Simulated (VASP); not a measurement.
# VS2 (P-3m1) in VASP: a series of runs

Aim: see how the results for VS2 move with the level of theory and the settings. Levels: PBE, RPBE. Tasks: single point.

Program: VASP 6.6.1. These are calculated values, not measurements. Logs are shortened: lines on timing, memory, paths and dates and some standing lists are left out, and cuts for length are marked.

### 1 The crystal as given

Symmetry: P-3m1, No. 164, trigonal system. Conventional cell: a = 3.270 Å, b = 3.270 Å, c = 5.933 Å, α = 90.00°, β = 90.00°, γ = 120.00°. V (site symmetry -3m) is surrounded by 6 S at 2.36 Å. S (site symmetry 3m) has 3 V at 2.36 Å as nearest neighbours.

The cell is a database's computed one.

### 2 Single point, PBE, collinear spin, typed start

INCAR

```
SYSTEM = VS2
PREC = Accurate ; ENCUT = 520
EDIFF = 1E-6 ; ISMEAR = 0
SIGMA = 0.022 ; LREAL = .False.
LASPH = .True. ; NELM = 150
ALGO = Normal ; ISIF = 2
LWAVE = .False. ; LCHARG = .False.
ISPIN = 2 ; MAGMOM = 2 0 0
LORBIT = 11 ; LMAXMIX = 4
GGA = PE ; NBANDS = 24
```

KPOINTS

```
regular mesh
0
Gamma
  9 9 5
  0 0 0
```

POSCAR

```
VS2
1.0
    3.2696652275      0.0000000000      0.0000000000
   -1.6348326138      2.8316131489      0.0000000000
    0.0000000000      0.0000000000      5.9330717700
V S
1 2
Direct
    0.0000000000      0.0000000000      0.0000000000
    0.3333333333      0.6666666667      0.2393766700
    0.6666666667      0.3333333333      0.7606233300
```

Potentials or basis: VASP PAW PBE potentials, release 64 (V_sv, S).

Command:

```bash
cat potpaw_PBE.64/V_sv/POTCAR potpaw_PBE.64/S/POTCAR > POTCAR
mpirun -np 1 vasp_std > vasp.out
```

OUTCAR:

```text
SYSTEM = VS2
   PREC = Accurate
   ENCUT = 520
   EDIFF = 1E-6
   ISMEAR = 0
   LREAL = .False.
   LASPH = .True.
   NELM = 150
   ISIF = 2
   ISPIN = 2
   LORBIT = 11
   GGA = PE

 ion  position               nearest neighbor table
   1  0.000  0.000  0.000-   2 2.36   3 2.36   3 2.36   2 2.36   3 2.36   2 2.36
   2  0.333  0.667  0.239-   1 2.36   1 2.36   1 2.36
   3  0.667  0.333  0.761-   1 2.36   1 2.36   1 2.36

  LATTYP: Found a hexagonal cell.
 ALAT       =     3.2696652275
 C/A-ratio  =     1.8145808079

  Lattice vectors:

 A1 = (   3.2696652275,   0.0000000000,   0.0000000000)
 A2 = (  -1.6348326138,   2.8316131489,   0.0000000000)
 A3 = (   0.0000000000,   0.0000000000,   5.9330717700)

Analysis of symmetry for initial positions (statically):
=====================================================================
 Subroutine PRICEL returns:
 Original cell was already a primitive cell.

 Routine SETGRP: Setting up the symmetry group for a
 hexagonal supercell.

 Subroutine GETGRP returns: Found 12 space group operations
 (whereof 12 operations were pure point group operations)
 out of a pool of 24 trial point group operations.

The static configuration has the point symmetry D_3d.

Analysis of symmetry for dynamics (positions and initial velocities):
=====================================================================
 Subroutine PRICEL returns:
 Original cell was already a primitive cell.

 Routine SETGRP: Setting up the symmetry group for a
 hexagonal supercell.

 Subroutine GETGRP returns: Found 12 space group operations
 (whereof 12 operations were pure point group operations)
 out of a pool of 24 trial point group operations.

The dynamic configuration has the point symmetry D_3d.

Analysis of structural, dynamic, and magnetic symmetry:
=====================================================================
 Subroutine PRICEL returns:
 Original cell was already a primitive cell.

 Routine SETGRP: Setting up the symmetry group for a
 hexagonal supercell.

 Subroutine GETGRP returns: Found 12 space group operations
 (whereof 12 operations were pure point group operations)
 out of a pool of 24 trial point group operations.

The overall configuration has the point symmetry D_3d.

 Subroutine INISYM returns: Found 12 space group operations
 (whereof 12 operations are pure point group operations),
 and found     1 'primitive' translations

[... 121 lines left out ...]
   GGA     = PE    functional components
   LHFCALC =     F    Hartree Fock is set to
   AEXX    =    0.0000 exact exchange contribution
   IVDW    =     0    specifies the selected vdW correction
   LEPSILON=     F    determine dielectric tensor
   LRPA    =     F    only Hartree local field effects (RPA)
 spin polarized calculation
 Gauss-broadening in eV      SIGMA  =   0.02
  energy-cutoff  :      520.00
  volume of cell :       54.93
 maximum number of plane-waves:      1506
   NGX = 13   NGY = 13   NGZ = 23

 number of electron      25.0000002 magnetization       0.7499486

 Free energy of the ion-electron system (eV)
  ---------------------------------------------------
  ext. energy  EPLUGINS =         0.00000000
  ---------------------------------------------------
  free energy    TOTEN  =       -19.79148033 eV

  energy without entropy =      -19.79098837  energy(sigma->0) =      -19.79123435

 E-fermi :   5.7434     XC(G=0): -10.2446

 val. band max:        5.7293006963   @ k =   0.3333   0.0000   0.2000
 cond. band min:       5.7440526175   @ k =  -0.2222  -0.4444   0.2000
 fundamental gap:      0.0147519212
 Fermi energy:         5.7433542202

 spin component 1

 k-point     1 :       0.0000    0.0000    0.0000
  band No.  band energies     occupation
      1     -59.5523      1.00000
      2     -33.3763      1.00000
      3     -33.3763      1.00000
      4     -33.3123      1.00000
      5      -8.6597      1.00000
      6      -7.0388      1.00000
[... 637 lines left out ...]
     23      16.8164      0.00000
     24      17.3550      0.00000

 [... further k-points ...]

 spin component 2

 k-point     1 :       0.0000    0.0000    0.0000
  band No.  band energies     occupation
      1     -58.7798      1.00000
      2     -32.6381      1.00000
      3     -32.6381      1.00000
      4     -32.4932      1.00000
      5      -8.6671      1.00000
      6      -7.0792      1.00000
[... 637 lines left out ...]
     23      16.9031      0.00000
     24      17.4492      0.00000

 [... further k-points ...]

------------------------ aborting loop because EDIFF is reached ----------------------------------------

  FORCE on cell =-STRESS in cart. coord.  units (eV):
  Direction    XX          YY          ZZ          XY          YZ          ZX
  --------------------------------------------------------------------------------------
  -------------------------------------------------------------------------------------
  Total       -0.7564986     -0.7564986      0.7976665      0.0000000      0.0000000      0.0000000
  in kB      -22.0648956    -22.0648956     23.2656476      0.0000000      0.0000000      0.0000000
  external PRESSURE =      -6.9547146 kB  Pullay stress =       0.0000000 kB

 VOLUME and BASIS-vectors are now :
 -----------------------------------------------------------------------------
  energy-cutoff  :      520.00
  volume of cell :       54.93
      direct lattice vectors                 reciprocal lattice vectors
     3.269665227  0.000000000  0.000000000     0.305841709  0.176577793  0.000000000
    -1.634832614  2.831613149  0.000000000     0.000000000  0.353155586  0.000000000
     0.000000000  0.000000000  5.933071770     0.000000000  0.000000000  0.168546756

 POSITION                                       TOTAL-FORCE (eV/Angst)
 -----------------------------------------------------------------------------------
      0.00000      0.00000      0.00000         0.000000     -0.000000      0.000000
     -0.00000      1.88774      1.42024         0.000000      0.000000      0.166201
      1.63483      0.94387      4.51283        -0.000000     -0.000000     -0.166201
 -----------------------------------------------------------------------------------
    total drift:                               -0.000000      0.000000      0.000000

  FREE ENERGIE OF THE ION-ELECTRON SYSTEM (eV)
  ---------------------------------------------------
  free  energy   TOTEN  =       -19.7914803286 eV

  energy  without entropy=      -19.7909883657  energy(sigma->0) =      -19.79123435

 total charge

# of ion       s       p       d       tot
------------------------------------------
    1        2.254   6.244   2.997  11.495
    2        1.364   2.336   0.000   3.700
    3        1.364   2.336   0.000   3.700
--------------------------------------------------
tot          4.983  10.916   2.997  18.896

 magnetization (x)

# of ion       s       p       d       tot
------------------------------------------
    1        0.012   0.007   0.746   0.765
    2       -0.001  -0.044   0.000  -0.044
    3       -0.001  -0.044   0.000  -0.044
--------------------------------------------------
tot          0.011  -0.080   0.746   0.677
```

Run time: 72 s. Hardware: 1 thread of AMD EPYC 9R45 (Zen 5), shared host; peak memory 0.22 GiB.

Results:

```
Free energy                                           : -19.7915 eV
Pressure                                              : -0.7 GPa
Largest force                                         : 0.166 eV/Å
Band gap on the k mesh                                : none (metal or under the smearing width)
Net moment                                            : 0.75 μB per cell
Site moments                                          : V +0.77; S -0.04 μB
Valence electrons inside the program's atomic spheres : V 11.49; S 3.70
```

Forces on the atoms (eV/Å):
```
V    0.000  0.000  0.000
S    0.000  0.000  0.166
S    0.000  0.000 -0.166
```

Levels at points of the mesh, in eV from the Fermi level:
Spin up:
```tsv
k point	band 11	band 12	band 13	band 14	band 15	band 16
(0.00, 0.00, 0.00)	-0.65	-0.65	-0.28	0.16	0.16	3.04
```
Spin down:
```
           k point  band 9  band 10  band 11  band 12  band 13  band 14  band 15  band 16
(0.00, 0.00, 0.00)   -2.99    -0.71     0.09     0.09     0.16     0.16     0.46     3.21
```

Caveat: this functional lacks dispersion, which binds the layers, so the pressure and a relaxed spacing across them are unreliable. With open d or f shells a metallic result of PBE can be an artefact of self-interaction; +U or a hybrid may open a gap.

### 3 Single point, RPBE, collinear spin, typed start

INCAR

```
  PREC = Accurate
  ENCUT = 520
  EDIFF = 1E-6
  ISMEAR = 0
  SIGMA = 0.05
  LREAL = False
  LASPH = True
  NELM = 150
  ALGO = Normal
  ISIF = 2
  LWAVE = False
  LCHARG = False
  ISPIN = 2
  MAGMOM = 2 0 0
  LORBIT = 11
  LMAXMIX = 4
  GGA = RP
  NBANDS = 24
```

KPOINTS

```
regular mesh
0
Gamma
  9 9 5
```

POSCAR is that of step 2.

Potentials or basis: VASP PAW PBE potentials, release 64 (V_sv, S).

Command:

```bash
cat potpaw_PBE.64/V_sv/POTCAR potpaw_PBE.64/S/POTCAR > POTCAR
mpirun -np 1 vasp_std > vasp.out
```

OUTCAR:

```text
PREC = Accurate
   ENCUT = 520
   EDIFF = 1E-6
   ISMEAR = 0
   LREAL = False
   LASPH = True
   NELM = 150
   ISIF = 2
   ISPIN = 2
   LORBIT = 11
   GGA = RP

 ion  position               nearest neighbor table
   1  0.000  0.000  0.000-   2 2.36   3 2.36   3 2.36   2 2.36   3 2.36   2 2.36
   2  0.333  0.667  0.239-   1 2.36   1 2.36   1 2.36
   3  0.667  0.333  0.761-   1 2.36   1 2.36   1 2.36

  LATTYP: Found a hexagonal cell.
 ALAT       =     3.2696652275
 C/A-ratio  =     1.8145808079

  Lattice vectors:

[... 1517 lines left out ...]
 -----------------------------------------------------------------------------
  energy-cutoff  :      520.00
  volume of cell :       54.93
      direct lattice vectors                 reciprocal lattice vectors
     3.269665227  0.000000000  0.000000000     0.305841709  0.176577793  0.000000000
    -1.634832614  2.831613149  0.000000000     0.000000000  0.353155586  0.000000000
     0.000000000  0.000000000  5.933071770     0.000000000  0.000000000  0.168546756

 POSITION                                       TOTAL-FORCE (eV/Angst)
 -----------------------------------------------------------------------------------
      0.00000      0.00000      0.00000        -0.000000     -0.000000      0.000000
     -0.00000      1.88774      1.42024        -0.000000      0.000000      0.253622
      1.63483      0.94387      4.51283         0.000000     -0.000000     -0.253622
 -----------------------------------------------------------------------------------
    total drift:                               -0.000000      0.000000     -0.000000

  FREE ENERGIE OF THE ION-ELECTRON SYSTEM (eV)
  ---------------------------------------------------
  free  energy   TOTEN  =       -18.6431029922 eV

  energy  without entropy=      -18.6416081613  energy(sigma->0) =      -18.64235558

 total charge

# of ion       s       p       d       tot
------------------------------------------
    1        2.253   6.245   2.984  11.481
    2        1.368   2.351   0.000   3.719
    3        1.368   2.351   0.000   3.719
--------------------------------------------------
tot          4.988  10.946   2.984  18.918

 magnetization (x)

# of ion       s       p       d       tot
------------------------------------------
    1        0.013   0.007   0.790   0.811
    2       -0.001  -0.054   0.000  -0.055
    3       -0.001  -0.054   0.000  -0.055
--------------------------------------------------
tot          0.011  -0.101   0.790   0.700
```

stdout:

```text
POSCAR found type information on POSCAR V S
 POSCAR found :  2 types and       3 ions
 scaLAPACK will be used
 -----------------------------------------------------------------------------
|                                                                             |
|                                                                             |
|     You enforced a specific xc type in the INCAR file but a different       |
|     I HOPE YOU KNOW WHAT YOU ARE DOING!                                     |
|                                                                             |
 -----------------------------------------------------------------------------

 LDA part: xc-table for (Slater+PW92), standard interpolation
 POSCAR, INCAR and KPOINTS ok, starting setup
 FFT: planning ... GRIDC
 FFT: planning ... GRID_SOFT
 FFT: planning ... GRID
 WAVECAR not read
 entering main loop
```

Wall time 65 s (1 thread of AMD EPYC 9R45 (Zen 5), shared host); peak memory 0.22 GiB.

Results:

```yaml
Free_energy: -18.6431 eV
Pressure: 2.2 GPa
Largest_force: 0.254 eV/Å
Band_gap_on_the_k_mesh: none (metal or under the smearing width)
Net_moment: 0.77 μB per cell
Site_moments: V +0.81; S -0.06 μB
Valence_electrons_inside_the_program's_atomic_spheres: V 11.48; S 3.72
```

Forces on the atoms (eV/Å):
```
V    0.000  0.000  0.000
S    0.000  0.000  0.254
S    0.000  0.000 -0.254
```

Caveat: the PAW data sets were made with another functional, which shifts forces and pressure a little; this functional lacks dispersion, which binds the layers, so the pressure and a relaxed spacing across them are unreliable.
